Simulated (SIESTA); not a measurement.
**Fe2O3 (Hematite) under changes of volume**

One of the cells (10.091 Å³/atom); the others are scaled copies at fixed shape and fractional positions:

```
Fe O
1.0
     2.51900    1.45435    4.59067
    -2.51900    1.45435    4.59067
     0.00000   -2.90869    4.59067
Fe O
4 6
Direct
  0.35530 0.35530 0.35530
  0.14470 0.14470 0.14470
  0.64470 0.64470 0.64470
  0.85530 0.85530 0.85530
  0.55590 0.25000 0.94410
  0.25000 0.94410 0.55590
  0.94410 0.55590 0.25000
  0.44410 0.75000 0.05590
  0.75000 0.05590 0.44410
  0.05590 0.44410 0.75000
```

```yaml
Program: SIESTA 5.4.2
Functional: PBEsol
Potentials_or_basis: PseudoDojo 0.4 standard (PBEsol files)
Basis: DZP (energy shift 0.003 Ry; two zetas on semicore shells)
Grid_cutoff: 800 Ry
Energy_shift: 0.003 Ry
k_mesh: 5 × 5 × 5
Occupations: fermi-dirac, width 0.05 eV
Spin: collinear spin, ferromagnetic start
Starting_moments: "[3.0, 3.0, 3.0, 3.0, 0.0, 0.0, 0.0, 0.0, 0.0, 0.0] μB"
```

| volume (Å³/atom) | energy over the lowest point (meV/atom) | pressure (GPa) | moment (μB per cell) | largest force (eV/Å) |
| --- | --- | --- | --- | --- |
| 9.485 | 0.00 | -5.0 | 11.45 | 1.172 |
| 9.687 | 7.73 | -6.6 | 12.49 | 1.043 |
| 9.889 | 16.06 | -6.8 | 13.89 | 0.881 |
| 10.091 | 25.13 | -8.3 | 14.79 | 0.757 |
| 10.293 | 36.59 | -10.1 | 15.47 | 0.638 |
| 10.494 | ? | ? | ? | ? |
| 10.696 | 66.46 | -13.5 | 16.58 | 0.400 |

Problem. What does the run at 10.494 Å³/atom give?

Solution. Energy over the lowest point 50.35 meV/atom; pressure -11.9 GPa; moment 16.06 μB per cell; largest force 0.511 eV/Å.

Worked out: A Birch-Murnaghan fit of order 3 (a polynomial in V^(-2/3)) to the other rows has no minimum within the range. It gives 50.06 meV/atom at 10.494 Å³/atom, against the run's 50.35, and -dE/dV = -11.9 GPa, against -11.9. A parabola through the other rows of the moment, of slope 2.62 μB per Å³/atom there, gives 16.13 μB, against the run's 16.06.

Energies are extrapolated to zero smearing.

Caveats: short orbitals over semicore shells can move pressures by several GPa; the basis of atomic orbitals isn't converged, which shifts pressures, moduli and gaps; only a ferromagnetic start was run, and an antiferromagnetic order may lie lower in energy; forces of over 1 eV/Å show positions far from the minimum, so gaps and moduli don't describe the material at rest (some runs).

Cost: 7 timed runs behind this (PBEsol single point; inputs of 10 atoms) took 4.4 to 6.6 min of wall time each (median 5.1 min), on one thread of Arm Neoverse V2. Launch command of the longest: `siesta Fe2O3.fdf > Fe2O3.out 2>&1`. The hosts were shared with other jobs, which can slow a run.
